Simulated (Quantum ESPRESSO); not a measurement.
## EuMn2P2 under changes of volume

One of the cells (20.912 Å³/atom); the others are scaled copies at fixed shape and fractional positions:

```
Eu Mn P
1.0
     4.14300    0.00000    0.00000
    -2.07150    3.58794    0.00000
     0.00000    0.00000    7.03400
Eu Mn P
1 2 2
Cartesian
  0.0000 0.0000 0.0000
  2.0715 1.1960 2.6729
  0.0000 2.3920 4.3611
  2.0715 1.1960 5.2052
  0.0000 2.3920 1.8288
```

* Program: Quantum ESPRESSO 7.5
* Functional: PBEsol
* Potentials or basis: SSSP 1.3 efficiency PBE
* Cutoff: 884 eV
* Density cutoff: 10612 eV
* k mesh: 8 × 8 × 4
* Occupations: fermi-dirac, width 0.05 eV
* Spin: collinear spin, ferromagnetic start
* Starting moments: [7.0, 4.0, 4.0, 0.0, 0.0] μB

```tsv
volume (Å³/atom)	energy over the lowest point (meV/atom)	pressure (GPa)	moment (μB per cell)	largest force (eV/Å)
19.657	0.00	-12.2	12.68	1.317
20.075	32.79	-12.4	13.03	1.204
20.494	65.49	-12.3	13.43	1.067
20.912	?	?	?	?
21.330	127.75	-11.0	14.48	0.735
21.748	154.45	-10.3	15.01	0.603
22.167	180.39	-10.3	15.29	0.562
```

Task: What does the run at 20.912 Å³/atom give?

Result: Energy over the lowest point 97.39 meV/atom; pressure -12.0 GPa; moment 13.86 μB per cell; largest force 0.923 eV/Å.

Worked out: A Birch-Murnaghan fit of order 3 (a polynomial in V^(-2/3)) to the other rows has no minimum within the range. It gives 97.27 meV/atom at 20.912 Å³/atom, against the run's 97.39, and -dE/dV = -11.9 GPa, against -12.0. A parabola through the other rows of the moment, of slope 1.1 μB per Å³/atom there, gives 13.97 μB, against the run's 13.86.

Energies are extrapolated to zero smearing.

Caveats: the potentials were made for another functional, which shifts forces and pressure; without U or exact exchange the f levels are misplaced, which can close gaps and shift moments and volumes; only a ferromagnetic start was run, and an antiferromagnetic order may lie lower in energy.

Timing: 7 timed runs behind this (PBEsol single point; inputs of 5 atoms) took 6.4 to 9.2 min of wall time each (median 8 min), on 2 MPI ranks of Arm Neoverse V2. Launch command: `OMP_NUM_THREADS=1 mpirun -n 2 pw.x -nk 2 -in pw.in > pw.out`. The hosts were shared, so the times are rough.
